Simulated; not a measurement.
ZrSi at several levels of theory

One geometry, relaxed with PBE, and single points on it; plane waves with PAW potentials, scalar-relativistic unless the row names spin-orbit coupling. No spin polarisation. Meshes are on the primitive cell of 4 atoms. Gaps are the least over mesh and band path; pressure is positive in compression. Smearing is Gaussian, 0.10 eV.

```
Zr Si
1.0
     1.88577   -4.98073    0.00000
     1.88577    4.98073    0.00000
     0.00000    0.00000    3.77009
Zr Si
2 2
Direct
  0.35487 0.64513 0.25000
  0.64513 0.35487 0.75000
  0.07859 0.92141 0.25000
  0.92141 0.07859 0.75000
```

```
                       level cutoff (eV) k mesh gap (eV) pressure (GPa) rough cost with bands (core-min)
                         PBE          420  12×12×12         0             0.0                               2.3
                      r2SCAN          500  12×12×12         0            -0.7                                 4
PBE with spin-orbit coupling          420  12×12×12         0             0.0                                 4
                         LDA          420  12×12×12         0            -6.7                               2.2
```

Hardware for the timed runs behind this: one thread of Intel Xeon Platinum 8259CL (Skylake/Cascade Lake). The hosts were shared, and the program was a development build.
